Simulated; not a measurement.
## MgS: from supercell energies to defect levels (Cl on the S site)

Computed with an electronic-structure code, DFT PBE, scalar-relativistic, plane waves, PAW. (420 eV cutoff, 2×2×2 k-mesh, shifted by half a step, Gaussian smearing of 0.01 eV, collinear spin in charge 0 alone)

Host crystal, relaxed:

```
Mg S
1.0
     0.00000    2.61488    2.61488
     2.61488    0.00000    2.61488
     2.61488    2.61488    0.00000
Mg S
1 1
Direct
  0.00000 0.00000 0.00000
  0.50000 0.50000 0.50000
```

The Cl on the S site was set at (0.500, 0.500, 0.500) of the host cell, in a supercell of 32 sites (572 Å³), relaxed at fixed cell in each charge q. The host's Kohn–Sham gap is 2.76 eV and its static dielectric constant 16.4 (mean). For each charge: the supercell's free energy over the neutral one with q electrons exchanged at the valence band top, F(q) − F(0) + qE_v; the image-charge term; and the term that aligns the potential far from the defect with the host's.

| q | F(q) − F(0) + qE_v (eV) | image charge (eV) | alignment (eV) |
| --- | --- | --- | --- |
| +1 | -3.386 | 0.153 | 0.005 |
| 0 | 0.000 | 0.000 | 0.000 |
| -1 | 3.526 | 0.153 | -0.197 |

Add the terms and find the levels between neighbouring charges, ε(q/q′) = [A(q′) − A(q)]/(q − q′), with and without the two corrections.

A(q): -3.228 eV for +1, 0.000 eV for 0, 3.483 eV for -1.
```json
{"level": "(+1/0)", "corrected (eV over E_v)": "3.23", "uncorrected (eV)": "3.39"}
{"level": "(0/-1)", "corrected (eV over E_v)": "3.48", "uncorrected (eV)": "3.53"}
```

As a check, a point charge in a simple cubic cell of this volume has q²αe²/(2εL) = 0.150 q² eV (e² = 14.40 eV Å, α = 2.837, L = 8.30 Å); the shape of the real cell can change it somewhat. The term grows as q², so it pushes donor levels down and acceptor levels up. The program doubts the alignment for q = +1, -1, so levels beside it are uncertain by about that term.

Which of these charges is lowest with the Fermi level at the valence band top, at mid-gap and at the conduction band bottom?

The line A(q) + qE_F that lies lowest gives the charge: +1 at E_F = 0.00 eV, +1 at E_F = 1.38 eV, +1 at E_F = 2.76 eV. (+1/0) and (0/-1) fall outside this Kohn–Sham gap, so the change of charge isn't reached within it; the real gap is usually wider and may hold a localised level, while a level that comes from a carrier in the host's bands only marks the band edge and moves with it. In charge 0, -1 the cell has partly filled levels, from a carrier spread over the host's bands, a defect level that the small cell broadens into a band, or a degenerate defect level that the symmetric start can't split, so the levels beside it are doubtful. In charge 0 the extra carrier may sit in the host's bands, sampled away from their edge; a term of -0.47 eV would put the level beside it at that edge (it also undoes corrections that don't apply to a spread carrier) and isn't included above. In charge -1 the extra carrier may sit in the host's bands, sampled away from their edge; a term of -1.20 eV would put the level beside it at that edge (it also undoes corrections that don't apply to a spread carrier) and isn't included above. Charges beyond those computed could lie lower near the band edges.

The neutral defect forms at 1.64 eV with atoms taken from and returned to the elements. What are the formation energies at those three Fermi levels, and what share of sites would hold the defect at 1200 K with E_F at mid-gap, if the host still stood at that temperature?

E_f = E_f(0) + A(q) + qE_F = -1.59, -0.21, 1.17 eV. With E_f this low the dilute formula fails: the defect would form in large numbers and pin the Fermi level, or these chemical potentials lie outside the host's range of stability. Both elements stand at their elemental potentials, a limit that the host or competing compounds often put out of reach. The small cell and the narrow Kohn–Sham gap leave errors of tenths of an eV or more.

Run times: 7 of the runs behind this (inputs of 2 to 32 atoms) took 5.3 to 37 s of wall time each (median 8.7 s), on 1 to 10 threads of various Arm Neoverse and Intel Xeon processors (where recorded). For example: PBE single point, 6.3 s on 4 threads; PBE relaxation (3 runs), 8.7 to 37 s each on 4 threads. Launch command of the longest: `dft run input.yaml --threads 4 --pin off --max-ram 6144MiB --backend cpu --events-out ev --progress --plain --runs-dir out`. This isn't a like-for-like benchmark. Some machines were shared with other jobs. The program was a development build.
